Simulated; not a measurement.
CHF₃ on several surfaces: where does it stick?

Plane-wave DFT, PBE+D3(BJ), scalar-relativistic PAW potentials, cutoff 420 eV, no spin-orbit coupling; no spin polarisation. One CHF₃ on the relaxed slab of each surface, relaxed from 2 starts; the lowest end is kept. E_ads counts from the clean slab and the free molecule, negative is bound, no zero-point or thermal terms.

```tsv
surface	area per molecule (Å²)	slab thickness (Å)
Rh (Fm-3m)(111), top plane Rh	25	4.4
Si (Fd-3m)(100), top plane Si in dimers	59	6.8
ZnO (P6_3mc)(100), top plane ZnO	34	6.6
```

Question: Order the surfaces by binding, and say what becomes of the molecule.

Answer:
| surface | E_ads (eV) | ends as | lowest atom over the slab (Å) |
| --- | --- | --- | --- |
| ZnO (P6_3mc)(100), top plane ZnO | -0.45 | one piece | 1.80 |
| Rh (Fm-3m)(111), top plane Rh | -0.27 | one piece | 2.87 |
| Si (Fd-3m)(100), top plane Si in dimers | -0.09 | one piece | 2.76 |

Question: What does that mean for selective growth or etching at 500 K?

Answer: Where it stays in one piece the residence time is τ = 10⁻¹³ s × exp(−E_ads/k_BT): ZnO (P6_3mc)(100), top plane ZnO 10^-8 s, Rh (Fm-3m)(111), top plane Rh 10^-10 s, Si (Fd-3m)(100), top plane Si in dimers 10^-12 s. The spread of 0.36 eV between the strongest and the weakest surface is 8 k_BT, which favours ZnO (P6_3mc)(100), top plane ZnO. Selectivity in a process also hangs on barriers, coverage, defects and the groups that really cover the surface; few starts were tried, so lower ends can exist.

Spin was left out for Rh (Fm-3m)(111), top plane Rh, where a magnetic state may lie lower. Slabs are thin, meshes coarse (errors of a tenth or two of an eV), and their faces ideal or simply closed, not reconstructed as in a reactor.

Cost: about 350 core-minutes for the runs cited, on Arm Neoverse V1, Intel Xeon Platinum 8259CL (Skylake/Cascade Lake), Intel Xeon 6975P-C (Granite Rapids) (shared hosts).